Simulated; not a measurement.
# SiO2: the cost of one run

Computed with an electronic-structure code (DFT, PBE, plane-wave PAW, default files, scalar-relativistic, as far as a step names no other, unless a step's input says otherwise).

## 1. The system as given

It takes space group P2_1 (No. 4, monoclinic). Conventional cell: a = 5.187 Å, b = 8.465 Å, c = 5.227 Å, α = 90.00°, β = 119.22°, γ = 90.00°. Si (site symmetry 1) has 4 O at 1.61 to 1.62 Å as nearest neighbours. Around O (site symmetry 1) lie 2 Si at 1.62 Å. Around O (site symmetry 1) lie 2 Si at 1.61 Å.

Coordinates:

```xyz
12
Lattice="5.1868 0.0000 0.0000 0.0000 8.4647 0.0000 -2.5511 0.0000 4.5616" Properties=species:S:1:pos:R:3 pbc="T T T"
Si    2.3294    7.9466    1.6075
Si    0.3064    3.7142    2.9541
Si   -0.2497    0.5382    3.1278
Si    2.8854    4.7705    1.4338
O     3.5188    0.2255    2.4134
O    -0.8831    4.4579    2.1482
O     2.2191    0.1036    0.1205
O     1.7089    3.9370    2.1724
O     0.0309    2.1258    3.0380
O     0.4167    4.3360    4.4412
O     0.9268    8.1694    2.3892
O     2.6048    6.3582    1.5237
```

The earlier run gave: gap on the mesh 5.40 eV, largest force 0.039 eV/Å, pressure 0.1 GPa.

Site by site (atoms counted from 1):

| site | atoms | first shell | V_zz (10²¹ V/m²) | η | C_Q (MHz) |
| --- | --- | --- | --- | --- | --- |
| Si1 | 1, 2 | 4 O at 1.61–1.62 Å | 0.23 | 0.16 | – |
| Si3 | 3, 4 | 4 O at 1.61–1.62 Å | 0.20 | 0.42 | – |
| O5 | 5, 6 | 2 Si at 1.62 Å, angle 162° | 10.47 | 0.05 | -6.48 (¹⁷O) |
| O7 | 7, 10 | 2 Si at 1.62 Å, angle 170° | 10.64 | 0.02 | -6.58 (¹⁷O) |
| O8 | 8, 11 | 2 Si at 1.62 Å, angle 157° | 10.29 | 0.08 | -6.36 (¹⁷O) |
| O9 | 9, 12 | 2 Si at 1.61 Å, angle 180° | 10.68 | 0.00 | -6.60 (¹⁷O) |

V_zz is the principal component of the electric field gradient with the largest magnitude, η = (V_xx − V_yy)/V_zz and C_Q = eQV_zz/h. Q values from Pyykkö, Mol. Phys. 116, 1328 (2018). A dash under C_Q marks elements without a common quadrupolar isotope.

## 2. Trying other settings (kpoints.mp_grid.grid = [5, 4, 5], kpoints.mp_grid.shift = [0.5, 0.5, 0.5])

The input, input.yaml:

```yaml
crystal:
  lattice:
    - [5.186797, 0.0, 0.0]
    - [0.0, 8.464716, 0.0]
    - [-2.551056, 0.0, 4.561638]
  atoms:
    - { symbol: Si, position: [0.622418, 0.93879, 0.352393] }
    - { symbol: Si, position: [0.377582, 0.43879, 0.647607] }
    - { symbol: Si, position: [0.289101, 0.06358, 0.685681] }
    - { symbol: Si, position: [0.710899, 0.56358, 0.314319] }
    - { symbol: O, position: [0.938629, 0.026641, 0.529064] }
    - { symbol: O, position: [0.061371, 0.526641, 0.470936] }
    - { symbol: O, position: [0.440817, 0.012241, 0.026405] }
    - { symbol: O, position: [0.563709, 0.465108, 0.476241] }
    - { symbol: O, position: [0.333517, 0.251141, 0.665983] }
    - { symbol: O, position: [0.559183, 0.512241, 0.973595] }
    - { symbol: O, position: [0.436291, 0.965108, 0.523759] }
    - { symbol: O, position: [0.666483, 0.751141, 0.334017] }
kpoints:
  mp_grid: { grid: [5, 4, 5], shift: [0.5, 0.5, 0.5] }
scf:
  occupations: { method: fermi_dirac, width: 0.02 }
hamiltonian:
  xc: pbe
  pseudopotentials: { kind: paw }
output:
  forces: true
  stress: true
  populations: true
  efg: { quadrupole_moments_barn: { O: -0.02558 }, contact_densities: true }
```

Run with:

```sh
$ dft run input.yaml --threads 4 --pin off --max-ram 8192MiB --backend cpu --events-out ev --progress --plain --runs-dir out
```

What time and memory should one allow on 4 threads of AMD EPYC 9R45 (Zen 5), shared host?

About 3.3 s, with a peak of 0.64 GiB.
